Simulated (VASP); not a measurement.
The system is SrMg2.

```
CELL_PARAMETERS angstrom
3.71634 0.00000 0.00000
-1.85817 3.21844 0.00000
0.00000 0.00000 16.86461
ATOMIC_POSITIONS crystal
Sr 0.66667 0.33333 0.75000
Sr 0.33333 0.66667 0.25000
Mg 0.33333 0.66667 0.57364
Mg 0.33333 0.66667 0.92636
Mg 0.66667 0.33333 0.07364
Mg 0.66667 0.33333 0.42636
```

The cell comes from a database or a generator and needn't be the stable form of this composition.

- Program: VASP 6.6.1
- Task: relaxation of cell and atoms
- Functional: vdW-DF-cx
- Potentials or basis: VASP PAW PBE potentials, release 64 (Sr_sv, Mg)
- Cutoff: 600 eV
- k mesh: 8 × 8 × 2
- Occupations: fermi-dirac, width 0.05 eV
- Spin: no spin polarisation

At the start: pressure -0.7 GPa; volume 33.62 Å³/atom.

Task: How do energy, volume and symmetry change on relaxing?

Result: Over 7 steps the energy falls by 3.2 meV/atom and the volume is 32.19 Å³/atom (-4.2 %); space group P6_3/mmc (No. 194, to 0.05 Å).

The path:
```csv
step,energy change (eV),largest force (eV/Å),pressure (GPa),volume (Å³)
1,0.0000,0.0201,-0.70,201.71
2,-0.0139,0.0157,-0.33,197.45
3,-0.0174,0.0125,-0.03,194.32
4,-0.0174,0.0123,-0.01,194.11
5,-0.0182,0.0081,-0.01,193.86
6,-0.0187,0.0041,-0.01,193.63
7,-0.0190,0.0030,0.00,193.15
```

Final structure:
```xyz
6
Lattice="3.6492 0.0000 0.0000 -1.8246 3.1603 0.0000 0.0000 0.0000 16.7481" Properties=species:S:1:pos:R:3 pbc="T T T"
Sr    1.8246    1.0534   12.5611
Sr    0.0000    2.1069    4.1870
Mg    0.0000    2.1069    9.6028
Mg    0.0000    2.1069   15.5194
Mg    1.8246    1.0534    1.2287
Mg    1.8246    1.0534    7.1454
```

Caveat: the PAW data sets were made with another functional, which shifts forces and pressure a little.

The vdW-DF-cx cell relaxation behind this (6 atoms in its input) needed 29 min (wall time) on one MPI rank of Intel Xeon 6975P-C (Granite Rapids). Command: `mpirun -np 1 vasp_std > vasp.out`. The host was shared with other jobs, which can slow a run.
